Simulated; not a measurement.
# YAs: elastic constants

The task, for YAs: relax to small forces and stress and compute the elastic constants.

The COD entry's cell or inner coordinates are ideal or old and differ from later refinements, so a difference from it is no clean test against experiment.

Method: DFT PBE, scalar-relativistic, plane waves, PAW.

1 further run of the same task is left out (set aside as unsound or not needed).

**1. The system as given**

Symmetry: Fm-3m, No. 225, cubic system. The conventional cell has a = 5.825 Å, b = 5.825 Å, c = 5.825 Å, α = 90.00°, β = 90.00°, γ = 90.00°. Y (site symmetry m-3m) has 6 As at 2.91 Å as nearest neighbours. As (site symmetry m-3m) is surrounded by 6 Y at 2.91 Å.

Coordinates:

```
CELL_PARAMETERS angstrom
0.00000 2.91259 2.91259
2.91259 0.00000 2.91259
2.91259 2.91259 0.00000
ATOMIC_POSITIONS crystal
Y 0.50000 0.50000 0.50000
As 0.00000 0.00000 0.00000
```

It is the result of an earlier relaxation at this level (volume 24.71 Å³/atom; gap on the mesh: none (metal)).

**2. Relaxing to 0.001 eV/Å, with the smearing for a metal**

The response runs start from a cell at rest, found with their own mesh and filling of the bands.

File input.yaml:

```yaml
crystal:
  lattice:
    - [0.0, 2.9125925163, 2.9125925163]
    - [2.9125925163, 0.0, 2.9125925163]
    - [2.9125925163, 2.9125925163, 0.0]
  atoms:
    - { symbol: "Y", position: [0.5, 0.5, 0.5] }
    - { symbol: As, position: [0.0, 0.0, 0.0] }
basis:
  ecutwfc: 420
kpoints:
  mp_grid: { grid: [12, 12, 12] }
hamiltonian:
  xc: pbe
scf:
  occupations: { method: fermi_dirac, width: 0.15 }
output:
  forces: true
  stress: true
  eigenvalues: true
relax:
  adjacent_minimum: "off"
  f_tol: 0.001
  max_steps: 60
  cell: { stress_tol: 0.01 }
```

Run with:

```
$ dft run input.yaml --threads 1 --pin off --max-ram 2560MiB --backend cpu --events-out ev --progress --plain --runs-dir out
```

The program printed, shortened:

```text
Warning: RAYON_NUM_THREADS=1 ignored (pool sized by the plan → 1); use --threads N
band count auto-derived: 18 (N_el = 26.0; filled up to band 13; 17 by the electrons, moments and atoms)
[...]
Pseudopotentials: kind: paw
Pseudopotential: Y, paw, valence charge 11, recommended cutoff 420 eV (normal), Y.paw
Pseudopotential: As, paw, valence charge 15, recommended cutoff 420 eV (normal), As.paw
Functional definition: PBE
[...]
Crystal: 2 atoms, lattice volume = 49.416 Å³
Basis set: ecut = 420 eV, 941 PW (Γ), exchange–correlation on 60×60×60 points (8 copies of the dense FFT grid, shifted against one another)
Bands: 18, of which v1, the nominal top of the filled ones, is band 13 counted from 1 (12 counted from 0)
Symmetry: 48 space group operations
Space group: Fm-3m (ITA 225), of the structure as read, at distance tolerance 3.7e-5 Å
k-points: 72 of 1728
[...]
SCF iter   1: F=—  HF=-8707.954415 eV  |F-HF|=—  |Δ(HF+E_count)|=         —  Δρ=5.43e-4  dr2=1.13e-4  ethr=1.77e-3  ⟨swp⟩=5.8  Hψ=6064  notcnv=0
[...]
relax step   1: F+E_penalty+E_count = -8707.95389151 eV  Δ(F+E_penalty+E_count) = +0.000e0 eV  max|allowed force component| = 4.825e-29 eV/Å  Δτ_max = 0.0000 Å  P = -0.022 GPa  Ω = 49.416 Å³  (6 SCF iters, dr2 threshold 1.00e-7 eV, accepted)
[...]
SCF converged after 4 iterations
Free energy (F): -8707.953892 eV
[...]
E sigma→0 (E₀):  -8707.944214 eV
Entropy (-TS):   -0.019355 eV (-9.677 meV/atom)
Fermi energy:    10.474342 eV
[...]
--- Forces (eV/Å), atoms counted from 1 ---
  atom   1  Y      0.00000000    -0.00000000     0.00000000
  atom   2  As    -0.00000000     0.00000000     0.00000000
[...]
--- Stress (GPa, compression-positive) ---
        0.000032      -0.000000      -0.000000
       -0.000000       0.000032      -0.000000
       -0.000000      -0.000000       0.000032
  P = ⅓ Tr σ = 0.0000 GPa (0.000 kbar)
--- Band table (eV; the first three rows and the last of 72) ---
  k-point 0: bands = ["-31.9711", "-23.9433", "-23.9433", "-23.9293", "-23.9293", "-23.9293", "-11.9130", "-11.9130", "-11.9130", "-0.4573", "10.9350", "10.9350", "10.9350", "11.8707", "11.8707", "11.8707", "12.6070", "12.6070"]
[...]
--- Relaxed structure (3 steps of the walk, 2 accepted, 1 SCFs on fresh bases) ---
  F+E_penalty+E_count = -8707.95389156 eV   max|allowed force component| = 6.035e-29 eV/Å   (the final SCF, on the basis selected at the relaxed cell)
  cell:  # Å, volume = 49.4017 Å³
    - [-2.0381488131582358e-34, 2.912308102263818, 2.912308102263818]
    - [2.912308102263818, 0.0, 2.912308102263818]
    - [2.912308102263818, 2.912308102263818, 2.0381488131582358e-34]
  atoms:
    - { symbol: Y, position: [0.49999999999999994, 0.49999999999999994, 0.49999999999999994] }
    - { symbol: As, position: [4.948992413175766e-47, -4.948992413175766e-47, -6.577774726372854e-47] }
```

Wall time 12 s (1 thread of an Arm CPU, shared host); peak memory 0.37 GiB.

The steps of the relaxation:

| step | energy from step 1 (eV/cell) | largest force component (eV/Å) | pressure (GPa) | volume (Å³) |
| --- | --- | --- | --- | --- |
| 1 | 0.0000 | 0.0000 | -0.02 | 49.42 |
| 2 | 0.0000 | 0.0000 | 0.02 | 49.39 |
| 3 | 0.0000 | 0.0000 | 0.00 | 49.40 |
| 4 | 0.0000 | 0.0000 | 0.00 | 49.40 |

Step 1 is the start. Step 4 repeats the geometry before it on a plane-wave basis chosen anew for that cell, so its energy need not be comparable with the rows above. Step 2 was tried and not accepted.

Lengths and angles in the start's conventional setting:

|  | before | after | change |
| --- | --- | --- | --- |
| a (Å) | 5.825 | 5.825 | 0.0 % |
| b (Å) | 5.825 | 5.825 | 0.0 % |
| c (Å) | 5.825 | 5.825 | 0.0 % |
| volume (Å³/atom) | 24.71 | 24.70 | 0.0 % |
| shortest distance (Å) | 2.913 | 2.912 | 0.0 % |
| space group (0.01 Å) | Fm-3m | Fm-3m | same |

The run keeps the 48 symmetry operations of the start, so it could not have lowered the symmetry.

(Part 1 of 2 ends here.)
